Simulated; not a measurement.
ZnGa₂Te₄ from a database of computed structures, 7 atoms and 102 valence electrons in a cell of about 215 Å³, was run 7 times, each time on 4 threads of Arm Neoverse V2, on a shared host. The times are single readings and vary with the host's load.

```csv
run,k mesh,irreducible k,cutoff (eV),plane waves,bands,SCF iterations,wall time,peak host memory (GiB)
"relaxation, PBE",6×6×6,36,420,4333,62,36,45 s,0.85
"relaxation, r2SCAN",6×6×6,36,500,5485,62,46,110 s,1.4
"bands, PBE",6×6×6,36,420,4203,56,8,25 s,1.1
"single point, r2SCAN",6×6×6,36,500,5485,56,8,27 s,1.3
"single point, HSE06",4×4×4,14,420,4203,56,18,4.8 min,4.9
"single point, PBE+SOC",6×6×6,36,420,4203,112,10,120 s,3
"single point, PBE0",4×4×4,14,420,4203,56,18,4.7 min,4.9
```

The slowest run (single point, HSE06) took about 12 times as long as the quickest (bands, PBE).

Only the levels marked +SOC include spin-orbit coupling.
